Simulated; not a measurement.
**What DFT gives for LaCuS2**

```
CELL_PARAMETERS angstrom
6.67932 0.00000 0.00000
0.00000 7.37746 0.00000
-1.06154 0.00000 6.90815
ATOMIC_POSITIONS crystal
La 0.80688 0.05472 0.19758
La 0.19312 0.55472 0.30242
La 0.19312 0.94528 0.80242
La 0.80688 0.44528 0.69758
S 0.41470 0.61840 0.71940
S 0.58530 0.11840 0.78060
S 0.58530 0.38160 0.28060
S 0.41470 0.88160 0.21940
Cu 0.41120 0.15223 0.43420
Cu 0.58880 0.65223 0.06580
Cu 0.58880 0.84777 0.56580
Cu 0.41120 0.34777 0.93420
S 0.08730 0.22810 0.50150
S 0.91270 0.72810 0.99850
S 0.91270 0.77190 0.49850
S 0.08730 0.27190 0.00150
```

Method: r2SCAN, no spin polarisation; PAW, plane waves to 500 eV, 4×4×4 Γ-centred mesh, gaussian occupations (width 0.0603 eV), atoms fixed.

**Electronic structure.** The gap is 1.55 eV, direct at the points sampled.
**Formation energy.** -1.69 eV an atom against the elements' usual phases (free molecules for gases, crystals otherwise, with no correction for O₂ or N₂), so it is bound against them; other compounds may still compete. Relaxing would lower it.
**Charges.** Bader charges in e: La +1.91, Cu +0.46, S -1.22 to -1.14. In the mean La gives up most and S takes most.
**Stress.** The pressure is -2.3 GPa (compression positive), so with the atoms held at these fractions the cell would first shrink.

Origin: a database entry at a rescaled volume. Caveats: f levels without a U or exact exchange are poorly placed.

Time and hardware: the run behind this (16 atoms in its input) needed 4.2 min on one thread (processor not recorded). The program was a development build.
